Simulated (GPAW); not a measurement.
# BaO2 (I4/mmm) in GPAW: further runs, part 2 of 2

GPAW 26.7.0. The steps go on from the part before.

## Step 4: Band structure, PBE, spin-orbit coupling, no magnetisation

Input file run.py:

```python
import numpy as np
from ase import Atoms
from ase.dft.bandgap import bandgap
from ase.io import write
from ase.units import GPa
from gpaw import GPAW, PW
from gpaw.spinorbit import soc_eigenstates

atoms = Atoms(['Ba', 'O', 'O'],
              cell=[[-1.9008, 1.9008, 3.3893],
                    [1.9008, -1.9008, 3.3893],
                    [1.9008, 1.9008, -3.3893]],
              scaled_positions=[[0.0, 0.0, 0.0],
                                [0.6093, 0.6093, 0.0],
                                [0.3907, 0.3907, 0.0]],
              pbc=True)

calc = GPAW(mode=PW(800),
            xc='PBE',
            kpts={'size': (7, 7, 7), 'gamma': True},
            occupations={'name': 'fermi-dirac', 'width': 0.05},
            nbands=21,
            convergence={'density': 1e-05, 'energy': 1e-05},
            maxiter=150,
            txt='gpaw.txt')
atoms.calc = calc
energy = atoms.get_potential_energy()
forces = atoms.get_forces()
stress = atoms.get_stress()
calc.write('gs.gpw')
write('result.traj', atoms)
print(f'Energy: {energy:.6f} eV')
print('Forces (eV/A):')
print(forces.round(4))
print('Stress (GPa):', (stress / GPa).round(3))
print('Fermi level:', round(calc.get_fermi_level(), 4), 'eV')
print(f'Gap: {bandgap(calc)[0]:.4f} eV, direct: {bandgap(calc, direct=True)[0]:.4f} eV')

path = atoms.cell.bandpath('GXYSGZS1NPY1Z,XP', npoints=100, eps=1e-4)
bs_calc = calc.fixed_density(kpts=path, symmetry='off', nbands=33,
                             convergence={'bands': 'CBM+6.0', 'eigenstates': 1e-6}, txt='bands.txt')
bs = bs_calc.band_structure()
bs.write('bs.json')
print(f'Gap on the path: {bandgap(bs_calc)[0]:.4f} eV')

soc = soc_eigenstates(bs_calc, theta=54.7, phi=45)
np.savetxt('soc_bands.dat', soc.eigenvalues(), fmt='%.4f')
mesh = soc_eigenstates('gs.gpw', theta=54.7, phi=45)
np.savetxt('soc_mesh.dat', mesh.eigenvalues(), fmt='%.4f')
print('Fermi level with spin-orbit coupling:', round(mesh.fermi_level, 4), 'eV')
```

Potentials or basis: GPAW PAW data sets (gpaw-data 1.2.1), pw.

Command:

```bash
OMP_NUM_THREADS=1 python run.py
```

gpaw.txt:

```text
__  _  _
 | _ |_)|_||  |
 |__||  | ||/\| - 26.7.0

Input parameters:
  mode=PW(ecut=800.0),
  convergence={'density': 1e-05, 'energy': 1e-05},
  kpts=MonkhorstPack(size=(7, 7, 7), gamma=True),
  maxiter=150,
  nbands=21,
  occupations=Occupations(name='fermi-dirac', width=0.05),
  xc=XC(name='PBE')

Diagonalizing LCAO Hamiltonian
Converting LCAO to pw mode

       O

       O

       Ba

Atoms  # Å, Bohr magnetons
|   | symbol |        x |         y |        z |    initial magnetic moments |
|---|--------|----------|-----------|----------|-----------------------------|
| 0 |     Ba | 0.000000 |  0.000000 | 0.000000 | ( 0.0000,  0.0000,  0.0000) |
| 1 |      O | 0.000000 | -0.000000 | 4.130201 | ( 0.0000,  0.0000,  0.0000) |
| 2 |      O | 0.000000 | -0.000000 | 2.648399 | ( 0.0000,  0.0000,  0.0000) |

Unit cell  # Å
| periodic |         x |         y |         z |  lengths |     angles |
|----------|-----------|-----------|-----------|----------|------------|
|      yes | -1.900800 |  1.900800 |  3.389300 | 4.325903 | 127.868841 |
[... 180 lines left out ...]
  ----------------------------
  Free energy:     -17.804006
  Extrapolated:    -17.804006

dipole moment: (-11.494299, -11.494299, -20.495384)  # |e|*Ang

Fermi level: 8.308
Eigenvalues  # (at kpt = [0.000, 0.000, 0.000])
| band index |      eig [eV] | occ [0-2] |
|------------|---------------|-----------|
|          0 |       -18.986 |     2.000 |
|        ... |               |           |
|          3 |        -3.714 |     2.000 |
|          4 |        -3.706 |     2.000 |
|          5 |        -3.706 |     2.000 |
|          6 |         0.990 |     2.000 |
|          7 |         3.792 |     2.000 |
|          8 |         3.792 |     2.000 |
[... 8 lines left out ...]
|         17 |        15.175 |     0.000 |
|         18 |        16.634 |     0.000 |
|        ... |               |           |
|         20 |        27.123 |     0.000 |

Gap: 2.257 eV
Transition (v -> c):
  (s=0, k=18, n=10, [0.43, -0.43, 0.43]) -> (s=0, k=36, n=11, [0.43, 0.43, -0.43])
Direct/indirect transitions are different
Direct gap: 2.279 eV
Transition at: (s=0, k=36, n=10, [0.43, 0.43, -0.43])

Forces  # eV/Ang
|        x |        y |        z |
|----------|----------|----------|
|  0.00000 |  0.00000 |  0.00000 |  # Ba   0
| -0.00000 |  0.00000 |  0.10278 |  # O    1
|  0.00000 | -0.00000 | -0.10278 |  # O    2

Stress tensor  # eV/Ang^3
|         x |         y |         z |
|-----------|-----------|-----------|
| -0.023034 | -0.000000 | -0.000000 |
| -0.000000 | -0.023034 |  0.000000 |
| -0.000000 |  0.000000 | -0.031608 |

# Writing to gs.gpw (mode='')
```

bands.txt:

```text
Diagonalizing LCAO Hamiltonian
Converting LCAO to pw mode
convergence criteria:
- Maximum integral of absolute [eigenst]ate change: 1e-06 eV^2 / valence electron
maximum number of iterations: 150

SCF iterations
|iter     | |      energy | eigst |  dens |
|---------|-|-------------|-------|-------|
|iter:   1| |             | +1.05 |       |
[... 105 lines left out ...]
         [ 0.5       ,  0.5       , -0.5       ],
         [ 0.        ,  0.        ,  0.5       ],
         [ 0.04166667,  0.04166667,  0.45833333],
         [ 0.08333333,  0.08333333,  0.41666667],
         [ 0.125     ,  0.125     ,  0.375     ],
         [ 0.16666667,  0.16666667,  0.33333333],
         [ 0.20833333,  0.20833333,  0.29166667],
         [ 0.25      ,  0.25      ,  0.25      ]])),
  maxiter=150,
  nbands=33,
  occupations=Occupations(name='fermi-dirac', width=0.05),
  symmetry=Symmetry(point_group=False, time_reversal=False),
  xc=XC(name='PBE')
```

Results:

| Quantity | Value |
| --- | --- |
| Free energy | -17.8040 eV |
| Pressure | 4.1 GPa |
| Largest force | 0.103 eV/Å |
| Band gap on the k mesh | 2.25 eV, indirect (least direct gap 2.26 eV) |
| Band gap along the path | 2.17 eV, direct |

Forces on the atoms (eV/Å):
```
Ba   0.000  0.000  0.000
O    0.000  0.000  0.103
O    0.000  0.000 -0.103
```

Levels at the corners of the path, in eV from the valence-band top:
| point | band 18 | band 19 | band 20 | band 21 | band 22 | band 23 | band 24 | band 25 | band 26 | band 27 |
| --- | --- | --- | --- | --- | --- | --- | --- | --- | --- | --- |
| Γ | -3.43 | -1.20 | -1.20 | -1.18 | -1.18 | 3.34 | 3.34 | 4.70 | 4.70 | 5.22 |
| X | -3.03 | -2.30 | -2.30 | -0.26 | -0.26 | 4.93 | 4.93 | 6.37 | 6.37 | 6.59 |
| Y | -3.29 | -1.57 | -1.57 | -0.20 | -0.20 | 4.80 | 4.80 | 6.00 | 6.00 | 6.77 |
| S | -4.31 | -0.30 | -0.30 | -0.19 | -0.19 | 4.52 | 4.52 | 4.59 | 4.59 | 5.67 |
| Γ | -3.43 | -1.20 | -1.20 | -1.18 | -1.18 | 3.34 | 3.34 | 4.70 | 4.70 | 5.22 |
| Z | -3.37 | -0.03 | -0.03 | 0.00 | 0.00 | 2.17 | 2.17 | 4.44 | 4.44 | 5.98 |
| S1 | -4.31 | -0.30 | -0.30 | -0.19 | -0.19 | 4.52 | 4.52 | 4.59 | 4.59 | 5.67 |
| N | -4.61 | -0.47 | -0.47 | -0.35 | -0.35 | 3.16 | 3.16 | 5.00 | 5.00 | 6.02 |
| P | -3.12 | -1.21 | -1.21 | -1.20 | -1.20 | 3.54 | 3.54 | 6.51 | 6.51 | 6.53 |
| Y1 | -3.29 | -1.57 | -1.57 | -0.20 | -0.20 | 4.80 | 4.80 | 6.00 | 6.00 | 6.77 |
| Z | -3.37 | -0.03 | -0.03 | 0.00 | 0.00 | 2.17 | 2.17 | 4.44 | 4.44 | 5.98 |
| X | -3.03 | -2.30 | -2.30 | -0.26 | -0.26 | 4.93 | 4.93 | 6.37 | 6.37 | 6.59 |
| P | -3.12 | -1.21 | -1.21 | -1.20 | -1.20 | 3.54 | 3.54 | 6.51 | 6.51 | 6.53 |

Caveat: spin-orbit coupling was added after a scalar SCF, so levels and gaps hold it while energy, forces, pressure and moments don't; this program's spin-orbit splittings come out too wide for heavy elements.

## Step 5: Band structure, LDA

Input file run.py:

```python
from ase.dft.bandgap import bandgap
from ase.io import read, write
from ase.units import Bohr, GPa
from gpaw import GPAW, PW
from gpaw.elf import elf_from_dft_calculation

atoms = read('BaO2.xyz')

calc = GPAW(mode=PW(800),
            xc='LDA',
            kpts={'size': (10, 10, 10), 'gamma': True},
            occupations={'name': 'fermi-dirac', 'width': 0.05},
            nbands=21,
            convergence={'density': 1e-05, 'energy': 1e-05},
            maxiter=150,
            txt='gpaw.txt')
atoms.calc = calc
energy = atoms.get_potential_energy()
forces = atoms.get_forces()
stress = atoms.get_stress()
calc.write('gs.gpw')
write('result.traj', atoms)
print(f'Energy: {energy:.6f} eV')
print('Forces (eV/A):')
print(forces.round(4))
print('Stress (GPa):', (stress / GPa).round(3))
print('Fermi level:', round(calc.get_fermi_level(), 4), 'eV')
print(f'Gap: {bandgap(calc)[0]:.4f} eV, direct: {bandgap(calc, direct=True)[0]:.4f} eV')

# fields on the real-space grid
write('density.cube', atoms, data=calc.get_pseudo_density() * Bohr**3)
write('potential.cube', atoms, data=calc.get_electrostatic_potential())
write('elf.cube', atoms, data=elf_from_dft_calculation(calc).data)

path = atoms.cell.bandpath('GXYSGZS1NPY1Z,XP', npoints=60, eps=1e-4)
bs_calc = calc.fixed_density(kpts=path, symmetry='off', nbands=33,
                             convergence={'bands': 'CBM+6.0', 'eigenstates': 1e-6}, txt='bands.txt')
bs = bs_calc.band_structure()
bs.write('bs.json')
print(f'Gap on the path: {bandgap(bs_calc)[0]:.4f} eV')
```

Input file BaO2.xyz:

```xyz
3
Lattice="-1.9008000000 1.9008000000 3.3893000000 1.9008000000 -1.9008000000 3.3893000000 1.9008000000 1.9008000000 -3.3893000000" Properties=species:S:1:pos:R:3 pbc="T T T"
Ba     0.0000000000      0.0000000000      0.0000000000
O      0.0000000000      0.0000000000      4.1302009800
O      0.0000000000      0.0000000000      2.6483990200
```

Potentials or basis: the program's PAW data sets (release 1.2.1) made for this functional, pw.

Command:

```bash
OMP_NUM_THREADS=1 python run.py
```

Results (log left out):

- Free energy: -19.9897 eV
- Pressure: -3.9 GPa
- Largest force: 0.498 eV/Å
- Band gap on the k mesh: 1.97 eV, direct
- Band gap along the path: 1.97 eV, direct

Forces on the atoms (eV/Å):
```
Ba   0.000  0.000  0.000
O    0.000  0.000 -0.498
O    0.000  0.000  0.498
```

Stress tensor (GPa, compression positive):
```
-3.20  0.00  0.00
 0.00 -3.20  0.00
 0.00  0.00 -5.16
```

Levels at the corners of the path, in eV from the valence-band top:
| point | band 8 | band 9 | band 10 | band 11 | band 12 | band 13 | band 14 | band 15 |
| --- | --- | --- | --- | --- | --- | --- | --- | --- |
| Γ | -3.53 | -3.53 | -1.21 | -1.21 | 3.16 | 4.43 | 5.04 | 7.19 |
| X | -3.22 | -3.15 | -2.37 | -0.25 | 4.76 | 6.30 | 6.54 | 7.97 |
| Y | -4.07 | -3.31 | -1.62 | -0.19 | 4.64 | 5.92 | 6.64 | 7.38 |
| S | -4.49 | -4.36 | -0.30 | -0.19 | 4.37 | 4.42 | 5.56 | 7.62 |
| Γ | -3.53 | -3.53 | -1.21 | -1.21 | 3.16 | 4.43 | 5.04 | 7.19 |
| Z | -3.51 | -3.51 | 0.00 | 0.00 | 1.97 | 4.27 | 5.79 | 7.99 |
| S1 | -4.49 | -4.36 | -0.30 | -0.19 | 4.37 | 4.42 | 5.56 | 7.62 |
| N | -4.83 | -4.66 | -0.48 | -0.35 | 3.02 | 4.87 | 5.92 | 7.17 |
| P | -3.27 | -3.27 | -1.24 | -1.24 | 3.39 | 6.44 | 6.44 | 6.57 |
| Y1 | -4.07 | -3.31 | -1.62 | -0.19 | 4.64 | 5.92 | 6.64 | 7.38 |
| Z | -3.51 | -3.51 | 0.00 | 0.00 | 1.97 | 4.27 | 5.79 | 7.99 |
| X | -3.22 | -3.15 | -2.37 | -0.25 | 4.76 | 6.30 | 6.54 | 7.97 |
| P | -3.27 | -3.27 | -1.24 | -1.24 | 3.39 | 6.44 | 6.44 | 6.57 |

Caveat: spin-orbit coupling is left out, which moves the levels of the heavy elements. As with any semilocal functional, this LDA gap is likely too small.

## Step 6: Summary

| level | potentials or basis | spin | k mesh | band points | spin axis theta (degrees) | spin axis phi (degrees) | soc after scf | gap on the mesh (eV) | pressure (GPa) | largest force (eV/Å) |
| --- | --- | --- | --- | --- | --- | --- | --- | --- | --- | --- |
| RPBE | the program's PAW data sets (release 1.2.1) made for this functional, pw | off | 10 × 10 × 10 | 60 | - | - | - | 2.34 | 7.6 | 0.26 |
| PBE | GPAW PAW data sets (gpaw-data 1.2.1), pw | off | 10 × 10 × 10 | 80 | - | - | - | 2.19 | 4.1 | 0.10 |
| PBE | GPAW PAW data sets (gpaw-data 1.2.1), pw | SOC, no magnetisation | 7 × 7 × 7 | 100 | 54.7 | 45 | second variation | 2.25 | 4.1 | 0.10 |
| LDA | the program's PAW data sets (release 1.2.1) made for this functional, pw | off | 10 × 10 × 10 | 60 | - | - | - | 1.97 | -3.9 | 0.50 |

Alike in all rows: task band structure; cell as given; cutoff (eV) 800; smearing fermi-dirac 0.05 eV.

Caveats: spin-orbit coupling is left out, which moves the levels of the heavy elements (some runs); spin-orbit coupling was added after a scalar SCF, so levels and gaps hold it while energy, forces, pressure and moments don't (some runs); this program's spin-orbit splittings come out too wide for heavy elements (some runs).

Total energies depend on the potentials used, so only differences within one code and one set of settings carry meaning.
